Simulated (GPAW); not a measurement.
# TaRu (Cmmm) in GPAW: a run that goes wrong, beside a sound one

A flawed run on TaRu and a sound one for comparison.

All numbers are computed with GPAW 26.7.0; they aren't measurements. Logs are shortened: lines on timing, memory, paths and dates and some standing lists are left out, and cuts for length are marked. The log counts tension as positive stress, the text compression.

### Step 1. Starting point

It takes space group Cmmm (No. 65, orthorhombic). Conventional cell: a = 3.308 Å, b = 4.683 Å, c = 4.162 Å, α = 90.00°, β = 90.00°, γ = 90.00°. Ta (site symmetry mmm) has 4 Ru at 2.66 Å and 4 Ta at 2.87 Å as nearest neighbours. Ru (site symmetry mmm) has 4 Ta at 2.66 Å and 4 Ru at 2.87 Å as nearest neighbours.

The cell comes from a database or a generator and needn't be the stable form of this composition.

### Step 2. A run with an altered input

Input file run.py:

```python
from ase import Atoms
from ase.dft.bandgap import bandgap
from ase.io import write
from ase.units import GPa
from gpaw import GPAW, PW

atoms = Atoms(['Ta', 'Ru'],
              cell=[[1.654122, -2.341613, 0.0],
                    [1.654122, 2.341613, 0.0],
                    [0.0, 0.0, 4.162423]],
              scaled_positions=[[0.5, 0.5, 0.5],
                                [0.0, 0.0, 0.0]],
              pbc=True)

calc = GPAW(mode=PW(600),
            xc='LDA',
            kpts={'size': (1, 1, 1), 'gamma': True},
            occupations={'name': 'fermi-dirac', 'width': 0.05},
            nbands=28,
            convergence={'density': 1e-05, 'energy': 1e-05},
            maxiter=50,
            txt='gpaw.txt')
atoms.calc = calc
energy = atoms.get_potential_energy()
forces = atoms.get_forces()
stress = atoms.get_stress()
calc.write('gs.gpw')
write('result.traj', atoms)
print(f'Energy: {energy:.6f} eV')
print('Forces (eV/A):')
print(forces.round(4))
print('Stress (GPa):', (stress / GPa).round(3))
print('Fermi level:', round(calc.get_fermi_level(), 4), 'eV')
print(f'Gap: {bandgap(calc)[0]:.4f} eV, direct: {bandgap(calc, direct=True)[0]:.4f} eV')
```

Potentials or basis: the program's PAW data sets (release 1.2.1) made for this functional, pw.

Launch:

```console
$ OMP_NUM_THREADS=1 python run.py
```

gpaw.txt:

```text
__  _  _
 | _ |_)|_||  |
 |__||  | ||/\| - 26.7.0

Input parameters:
  mode=PW(ecut=600.0),
  convergence={'density': 1e-05, 'energy': 1e-05},
  kpts=MonkhorstPack(size=(1, 1, 1), gamma=True),
  maxiter=50,
  nbands=28,
  occupations=Occupations(name='fermi-dirac', width=0.05),
  xc=XC(name='LDA')

Diagonalizing LCAO Hamiltonian
Converting LCAO to pw mode

[... 194 lines left out ...]
|          9 |         6.978 |     2.000 |
|         10 |         9.378 |     2.000 |
|         11 |         9.749 |     2.000 |
|         12 |        11.446 |     2.000 |
[... 8 lines left out ...]
|         21 |        25.115 |     0.000 |
|         22 |        27.387 |     0.000 |
|        ... |               |           |
|         27 |        36.430 |     0.000 |

Gap: 0.795 eV
Transition (v -> c):
  (s=0, k=0, n=14, [0.00, 0.00, 0.00]) -> (s=0, k=0, n=15, [0.00, 0.00, 0.00])
No difference between direct/indirect transitions

Forces  # eV/Ang
|       x |       y |       z |
|---------|---------|---------|
| 0.00000 | 0.00000 | 0.00000 |  # Ta   0
| 0.00000 | 0.00000 | 0.00000 |  # Ru   1

Stress tensor  # eV/Ang^3
|         x |         y |        z |
|-----------|-----------|----------|
| -0.387884 |  0.000000 | 0.000000 |
|  0.000000 | -0.168358 | 0.000000 |
|  0.000000 |  0.000000 | 0.805876 |

# Writing to gs.gpw (mode='')
```

Run time: 2.1 s. Hardware: 1 thread of Intel Xeon 6975P-C (Granite Rapids), shared host; peak memory 0.14 GiB.

The calculation finished and met its thresholds. The fault, put in on purpose: one k point for a small cell (kpts = {"size": [1, 1, 1], "gamma": true}). The program ran through all the same, so the numbers look like a result but aren't the crystal's properties.

### Step 3. Single point, LDA

run.py: that of step 2 with these lines changed.

```diff
@@ -16,3 +16,3 @@
             xc='LDA',
-            kpts={'size': (1, 1, 1), 'gamma': True},
+            kpts={'size': (10, 10, 7), 'gamma': True},
             occupations={'name': 'fermi-dirac', 'width': 0.05},
@@ -20,3 +20,3 @@
             convergence={'density': 1e-05, 'energy': 1e-05},
-            maxiter=50,
+            maxiter=150,
             txt='gpaw.txt')
```

Potentials or basis: the program's PAW data sets (release 1.2.1) made for this functional, pw.

Launch:

```console
$ OMP_NUM_THREADS=1 python run.py
```

Run time: 39 s. Hardware: 1 thread of Intel Xeon 6975P-C (Granite Rapids), shared host; peak memory 0.22 GiB.

It converged, with:

| Property | Result |
| --- | --- |
| Free energy | -22.0503 eV |
| Pressure | -14.3 GPa |
| Band gap on the k mesh | none (metal or under the smearing width) |

Stress tensor (GPa, compression positive):
```
-13.27   0.00   0.00
  0.00 -15.27   0.00
  0.00   0.00 -14.49
```

Levels at points of the mesh, in eV from the Fermi level:
| k point | band 11 | band 12 | band 13 | band 14 | band 15 | band 16 | band 17 | band 18 |
| --- | --- | --- | --- | --- | --- | --- | --- | --- |
| (0.00, 0.00, 0.00) | -3.61 | -2.63 | -1.59 | -0.33 | -0.32 | 0.97 | 2.54 | 3.46 |
| (0.50, 0.00, 0.00) | -3.01 | -2.59 | -1.86 | -1.50 | -0.73 | 0.02 | 2.79 | 3.46 |
| (0.50, 0.50, 0.00) | -5.04 | -4.05 | 0.61 | 1.10 | 1.86 | 3.03 | 3.98 | 5.24 |

Spin-orbit coupling is left out, which matters for the levels of Ta.
